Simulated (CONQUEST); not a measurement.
Set up this calculation in CONQUEST 1.3, as the native input.

* Task: single point
* Functional: PBE
* Potentials or basis: PseudoDojo NC PBE, DZP, grid cutoff 120 Ha
* k mesh: 7 × 5 × 4
* Occupations: fermi-dirac, width 0.05 eV
* Spin: no spin polarisation
* Solver: diagonalisation
* SCF tolerance: 1e-06

The system is SnS2 (Berndtite-2T).

```
Sn S
1.0
     3.63900    0.00000    0.00000
     0.00000    5.86800    0.00000
     0.00000    0.00000    6.30293
Sn S
2 4
Direct
  0.00000 0.00000 0.00000
  0.50000 0.00000 0.50000
  0.00000 0.75000 0.33333
  0.50000 0.75000 0.83333
  0.00000 0.25000 0.66667
  0.50000 0.25000 0.16667
```

One way to write it, as run:

Conquest_input

```
IO.Title SnS2
IO.Coordinates coords.dat
IO.FractionalAtomicCoords T
IO.Iprint 2
IO.Iprint_init 1
General.NumberOfSpecies 2
General.PseudopotentialType hamann
AtomMove.TypeOfRun static
AtomMove.FullStress T
Grid.GridCutoff 120
DM.SolutionMethod diagon
Diag.MPMesh T
Diag.GammaCentred T
Diag.MPMeshX 7
Diag.MPMeshY 5
Diag.MPMeshZ 4
Diag.kT 0.00183747
minE.SCTolerance 1e-6
SC.MaxIters 100
IO.AtomChargeOutput T
%block ChemicalSpeciesLabel
1 118.710 Sn
2 32.070 S
%endblock
```

coords.dat

```
    6.8767133675     0.0000000000     0.0000000000
    0.0000000000    11.0889128993     0.0000000000
    0.0000000000     0.0000000000    11.9108169421
6
  0.0000000000   0.0000000000   0.0000000000 1 T T T
  0.5000000000   0.0000000000   0.5000000000 1 T T T
  0.0000000000   0.7500000000   0.3333333330 2 T T T
  0.5000000000   0.7500000000   0.8333333330 2 T T T
  0.0000000000   0.2500000000   0.6666666670 2 T T T
  0.5000000000   0.2500000000   0.1666666670 2 T T T
```

Potentials or basis: PseudoDojo NC PBE, DZP, grid cutoff 120 Ha.

Launch:

```sh
$ Conquest
```

It gave:

```
Pressure               : 5.6 GPa
Largest force          : 0.451 eV/Å
Band gap on the k mesh : 1.35 eV
Mulliken charges       : Sn +0.85; S -0.42 e
```

Caveat: Mulliken charges move with the basis; the box holds several primitive cells, so bands are folded and the points are those of the box's own zone; spin-orbit coupling is left out, which moves the levels of the heavy elements; an odd mesh through Γ misses points on the zone boundary, where band edges often lie; this functional lacks dispersion, which binds the layers, so the pressure and a relaxed spacing across them are unreliable; the basis of atomic orbitals isn't converged, which shifts pressures, moduli and gaps.

It took 31 s on 1 thread of AMD EPYC 9R45 96-Core Processor (Zen 5), with other jobs on the host, peak memory 0.77 GiB.
